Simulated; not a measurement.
**One atom moved along a line in SnS₂**

These are results of DFT PBE+D3(BJ), scalar-relativistic, plane waves, PAW, not measurements. Settings: plane waves to 420 eV, k-mesh 6×6×6 (Γ-centred), Gaussian smearing 0.05 eV. No spin polarisation. Energies are free energies at this smearing, counted from the undisturbed cell; pressure is positive in compression.

Reference structure (relaxed at this level):

```yaml
crystal:
  lattice:
    - [-3.66974, 0.00000, 5.79992]
    - [-3.66974, 0.00000, -5.79992]
    - [3.66974, -6.35618, 0.00000]
  atoms:
    - { symbol: Sn, position: [0.50000, 0.50000, 0.50000] }
    - { symbol: Sn, position: [0.50000, 0.50000, 0.00000] }
    - { symbol: Sn, position: [0.00000, 0.00000, 0.50000] }
    - { symbol: Sn, position: [0.00000, 0.00000, 0.00000] }
    - { symbol: S, position: [0.29409, 0.03924, 0.33333] }
    - { symbol: S, position: [0.29409, 0.03924, 0.83333] }
    - { symbol: S, position: [0.79409, 0.53924, 0.33333] }
    - { symbol: S, position: [0.79409, 0.53924, 0.83333] }
    - { symbol: S, position: [0.70591, 0.96076, 0.16667] }
    - { symbol: S, position: [0.70591, 0.96076, 0.66667] }
    - { symbol: S, position: [0.20591, 0.46076, 0.16667] }
    - { symbol: S, position: [0.20591, 0.46076, 0.66667] }
```

Atom 1 (Sn) is moved by x along the Cartesian unit vector (1.000, 0.000, 0.000); the cell and all other atoms stay fixed.

```
  x (Å)  ΔE (meV/cell)
-0.1000           56.3
-0.0500           14.0
 0.0000            0.0
 0.0750           31.6
```

Q: Predict the pressure (GPa) at each point.

A:
```csv
x (Å),pressure (GPa)
-0.1000,0.1
-0.0500,0.0
0.0000,0.0
0.0750,0.1
```

Cost: 4 runs of about 5.5 core-minutes in all, on Intel Xeon Platinum 8259CL (Skylake/Cascade Lake) (shared hosts).